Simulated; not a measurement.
HCOOH on the (100) surface of GaN, space group P6_3mc (No. 186) (top face towards +c; held atoms: 1, 2, 3, 4, 5, 6, 7, 8, 9, 10, 11, 12), one molecule per 33.3 Å². Starting structure (random tilt, lowest atom O over a bridge N-N site; the molecule's atoms stand last):

```xyz
29
Lattice="6.3931 0.0000 0.0000 0.0000 5.2086 0.0000 0.0000 0.0000 26.4651" Properties=species:S:1:pos:R:3 pbc="T T T"
Ga    3.1966    0.0042    8.0000
Ga    0.0000    0.0042    8.0000
N     3.1966    3.2511    8.0000
N     0.0000    3.2511    8.0000
Ga    4.7948    2.6085    8.9228
Ga    1.5983    2.6085    8.9228
N     4.7948    0.6468    8.9228
N     1.5983    0.6468    8.9228
Ga    4.7948    0.0042   10.7683
Ga    1.5983    0.0042   10.7683
N     4.7948    3.2511   10.7683
N     1.5983    3.2511   10.7683
Ga    0.0000    2.5968   11.6373
Ga    3.1966    2.5968   11.6373
N     0.0000    0.6409   11.6655
N     3.1966    0.6409   11.6655
Ga    0.0000    0.0225   13.6205
Ga    3.1966    0.0225   13.6205
N     0.0000    3.2756   13.5560
N     3.1966    3.2756   13.5560
Ga    1.5983    2.4462   14.1829
Ga    4.7948    2.4462   14.1829
N     1.5983    0.6394   14.4377
N     4.7948    0.6394   14.4377
O     3.9957    4.5618   16.5177
C     4.8737    4.1196   17.5008
O     4.4377    3.5289   18.5234
H     2.9974    4.4158   16.6094
H     5.9364    4.2841   17.3861
```

Theory: DFT PBE+D3(BJ), scalar-relativistic, plane waves, PAW. Plane waves to 420 eV, a k mesh through Γ of 3×3×1 on the computed 29-atom cell and Gaussian smearing (0.05 eV); no spin polarisation. The cell repeats along c with a dipole correction in the vacuum.

E_ads is per molecule, from the clean relaxed slab and the free relaxed molecule; negative means bound; no zero-point or thermal terms, forces under 0.04 eV/Å, and the free molecule is spin-polarised where open-shell. Heights count from the highest slab atom.

Q: What does it relax to?

A: E_ads = -3.27 eV; the molecule splits into H + HCO2. Final structure after 78 steps:

```yaml
crystal:
  lattice:
    - [6.39313, 0.00000, 0.00000]
    - [0.00000, 5.20857, 0.00000]
    - [0.00000, 0.00000, 26.46508]
  atoms:
    - { symbol: Ga, position: [0.50000, 0.00081, 0.30229] }
    - { symbol: Ga, position: [0.00000, 0.00081, 0.30229] }
    - { symbol: N, position: [0.50000, 0.62419, 0.30229] }
    - { symbol: N, position: [0.00000, 0.62419, 0.30229] }
    - { symbol: Ga, position: [0.75000, 0.50081, 0.33715] }
    - { symbol: Ga, position: [0.25000, 0.50081, 0.33715] }
    - { symbol: N, position: [0.75000, 0.12419, 0.33715] }
    - { symbol: N, position: [0.25000, 0.12419, 0.33715] }
    - { symbol: Ga, position: [0.75000, 0.00081, 0.40689] }
    - { symbol: Ga, position: [0.25000, 0.00081, 0.40689] }
    - { symbol: N, position: [0.75000, 0.62419, 0.40689] }
    - { symbol: N, position: [0.25000, 0.62419, 0.40689] }
    - { symbol: Ga, position: [0.00010, 0.50186, 0.44006] }
    - { symbol: Ga, position: [0.49990, 0.50296, 0.44178] }
    - { symbol: N, position: [0.99874, 0.12574, 0.44047] }
    - { symbol: N, position: [0.50127, 0.12476, 0.44140] }
    - { symbol: Ga, position: [0.01025, 0.00258, 0.51128] }
    - { symbol: Ga, position: [0.48923, 0.00337, 0.51287] }
    - { symbol: N, position: [0.00068, 0.62845, 0.50957] }
    - { symbol: N, position: [0.49964, 0.62692, 0.51456] }
    - { symbol: Ga, position: [0.24367, 0.48251, 0.54327] }
    - { symbol: Ga, position: [0.75641, 0.50119, 0.54268] }
    - { symbol: N, position: [0.24807, 0.12499, 0.54552] }
    - { symbol: N, position: [0.75081, 0.12957, 0.54400] }
    - { symbol: O, position: [0.81548, 0.60818, 0.61355] }
    - { symbol: C, position: [0.99653, 0.63311, 0.63361] }
    - { symbol: O, position: [0.17443, 0.59462, 0.61489] }
    - { symbol: H, position: [0.75168, 0.06922, 0.58088] }
    - { symbol: H, position: [0.99379, 0.69834, 0.67342] }
```

Each end is the local minimum that its start leads to. The pieces were run without spin polarisation.

Wall-clock times, where recorded: PBE+D3(BJ) cell relaxation (4 atoms), 4.7 s on 8 threads; PBE+D3(BJ) single point (3 runs, 5 to 29 atoms), 3.2 to 29 s each on 4 threads; PBE+D3(BJ) relaxation (5 runs, 5 to 29 atoms), 28 s to 32 min each on 4 threads. They ran on various Arm Neoverse and Intel Xeon processors. Launch command of the longest: `dft run input.yaml --threads 4 --pin off --max-ram 10240MiB --backend cpu --events-out ev --progress --plain --runs-dir out`. This isn't a like-for-like benchmark. The hosts were shared with other jobs. The program was a development build.
